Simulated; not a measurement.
# AlGaN2: rattled cells

This session takes AlGaN2 and sets out to compute energies and forces of randomly disturbed cells.

Method: DFT r2SCAN, scalar-relativistic, plane waves, PAW.

## (1) Starting point

It takes space group P3m1 (No. 156, trigonal). The conventional cell has a = 3.145 Å, b = 3.145 Å, c = 5.097 Å, α = 90.00°, β = 90.00°, γ = 120.00°. Al (site symmetry 3m) is surrounded by 4 N at 1.89 to 1.90 Å. Ga (site symmetry 3m) is surrounded by 4 N at 1.93 to 1.96 Å. N (site symmetry 3m) is surrounded by 3 Al at 1.90 Å and 1 Ga at 1.96 Å. Around N (site symmetry 3m) lie 1 Al at 1.89 Å and 3 Ga at 1.93 Å.

Structure file:

```cif
data_structure
_symmetry_space_group_name_H-M 'P3m1'
_symmetry_Int_Tables_number 156
_cell_length_a 3.1453
_cell_length_b 3.1453
_cell_length_c 5.0969
_cell_angle_alpha 90.000
_cell_angle_beta 90.000
_cell_angle_gamma 120.000
_cell_volume 43.67
loop_
_atom_site_label
_atom_site_type_symbol
_atom_site_symmetry_multiplicity
_atom_site_Wyckoff_symbol
_atom_site_fract_x
_atom_site_fract_y
_atom_site_fract_z
_atom_site_occupancy
Al1 Al 1 a 0.00000 0.00000 0.99926 1
Ga1 Ga 1 c 0.66667 0.33333 0.49717 1
N1 N 1 c 0.66667 0.33333 0.11180 1
N2 N 1 a 0.00000 0.00000 0.62816 1
```

It goes back to an entry of the Materials Project, which need not be the stable form.

The cell is taken as given, not relaxed at this level.

## (2) Zero of energy

Reference values: F = -5104.8408 eV; pressure -0.40 GPa; largest force 0.081 eV/Å; gap on the mesh 3.37 eV. It was computed beforehand with the settings of the runs below.

## (3) Setting up rattled cells

All atoms are moved at random with no net shift, in some cells together with a random strain.

## (4) rms move = 0.282 Å

File input.yaml:

```yaml
crystal:
  lattice:
    - [3.119963108, 0.0215402384, 0.0059625642]
    - [-1.5413271603, 2.7452470784, -0.0252758302]
    - [0.0096622656, -0.0417170838, 5.0525981954]
  atoms:
    - { symbol: Al, position: [-0.0101536938, 0.023166415, 1.0587457231] }
    - { symbol: Ga, position: [0.6829801903, 0.3493190133, 0.4759826745] }
    - { symbol: "N", position: [0.6078641237, 0.2081534965, 0.0772209155] }
    - { symbol: "N", position: [0.0526427131, 0.0860277419, 0.6244506969] }
basis:
  ecutwfc: 500
kpoints:
  mp_grid: { grid: [12, 12, 6] }
hamiltonian:
  xc: r2scan
scf:
  occupations: { method: gaussian, width: 0.05 }
output:
  forces: true
  stress: true
  eigenvalues: true
```

Command:

```
dft run input.yaml --threads 1 --pin off --max-ram 2560MiB --backend cpu --events-out ev --progress --plain --runs-dir out
```

## (5) At rms move = 0.353 Å

File input.yaml:

```yaml
crystal:
  lattice:
    - [3.1352042402, 0.0082442304, -0.037625624]
    - [-1.560462407, 2.7093605731, -0.0285913905]
    - [-0.0609718835, -0.0887017346, 5.032389907]
  atoms:
    - { symbol: Al, position: [-0.0670044606, -0.0522287041, 0.9794664161] }
    - { symbol: Ga, position: [0.5632943602, 0.2252585112, 0.4991244185] }
    - { symbol: "N", position: [0.641155807, 0.3599930452, 0.1396201279] }
    - { symbol: "N", position: [0.1958876267, 0.1336438143, 0.6181890475] }
basis:
  ecutwfc: 500
kpoints:
  mp_grid: { grid: [12, 12, 6] }
hamiltonian:
  xc: r2scan
scf:
  occupations: { method: gaussian, width: 0.05 }
output:
  forces: true
  stress: true
  eigenvalues: true
```

## (6) rms move = 0.200 Å

File input.yaml:

```yaml
crystal:
  lattice:
    - [3.1323022086, -0.0065035379, 0.0249800166]
    - [-1.5717833333, 2.70987924, -0.024781818]
    - [0.0404798246, -0.0230001726, 5.1604179552]
  atoms:
    - { symbol: Al, position: [-0.0371148731, -0.0594235727, 1.0126803866] }
    - { symbol: Ga, position: [0.7077476398, 0.3735575302, 0.5129492698] }
    - { symbol: "N", position: [0.7334637413, 0.3465744779, 0.1045465426] }
    - { symbol: "N", position: [-0.0707631746, 0.0059582312, 0.606223811] }
basis:
  ecutwfc: 500
kpoints:
  mp_grid: { grid: [12, 12, 6] }
hamiltonian:
  xc: r2scan
scf:
  occupations: { method: gaussian, width: 0.05 }
output:
  forces: true
  stress: true
  eigenvalues: true
```

## (7) At rms move = 0.370 Å

File input.yaml:

```yaml
crystal:
  lattice:
    - [3.1452826441, 0.0, 0.0]
    - [-1.572641322, 2.7238946719, 0.0]
    - [0.0, 0.0, 5.09689373]
  atoms:
    - { symbol: Al, position: [-0.0657497343, 0.0324880037, 0.983696043] }
    - { symbol: Ga, position: [0.6744123528, 0.3115034287, 0.496702273] }
    - { symbol: "N", position: [0.6985687259, 0.2352839941, 0.0488224505] }
    - { symbol: "N", position: [0.026101989, 0.0873912403, 0.7071792435] }
basis:
  ecutwfc: 500
kpoints:
  mp_grid: { grid: [12, 12, 6] }
hamiltonian:
  xc: r2scan
scf:
  occupations: { method: gaussian, width: 0.05 }
output:
  forces: true
  stress: true
  eigenvalues: true
  write_density: true
  write_potential: true
  elf: true
  volumetric_format: npy
```

## (8) rms move = 0.463 Å

File input.yaml:

```yaml
crystal:
  lattice:
    - [3.1452826441, 0.0, 0.0]
    - [-1.572641322, 2.7238946719, 0.0]
    - [0.0, 0.0, 5.09689373]
  atoms:
    - { symbol: Al, position: [0.1226832287, 0.1901127796, 1.0404364353] }
    - { symbol: Ga, position: [0.6218926351, 0.3652946963, 0.4869459349] }
    - { symbol: "N", position: [0.6564612357, 0.16678385, 0.1554842064] }
    - { symbol: "N", position: [-0.0677037661, -0.0555246593, 0.5535334335] }
basis:
  ecutwfc: 500
kpoints:
  mp_grid: { grid: [12, 12, 6] }
hamiltonian:
  xc: r2scan
scf:
  occupations: { method: gaussian, width: 0.05 }
output:
  forces: true
  stress: true
  eigenvalues: true
```

(Steps that only read results are left out.)

Before running it: what results should come out?

As calculated:

```
      quantity                                      value
costliest cell  3890.0 meV/atom at an rms move of 0.370 Å
```

What this shows: The cost runs from 411.9 to 3890.0 meV/atom. Energy over the square of the rms move lies between 6.4 and 29.0 eV/Å² per atom; a harmonic solid under isotropic random moves would keep it roughly constant, while strain and close contacts change it. The gap on the mesh stays between 1.16 and 3.37 eV. Where forces pass 15 eV/Å atoms stand far too close, the PAW spheres overlap strongly and those numbers are rough.

Timing: 6 of the runs behind this (r2SCAN single point; inputs of 4 atoms) needed 22 s to 2.6 min of wall time each (median 2.1 min), on one thread of Arm Neoverse V2 or Intel Xeon at 2.5 GHz (Skylake/Cascade Lake). The hosts were shared with other jobs. The program was a development build.
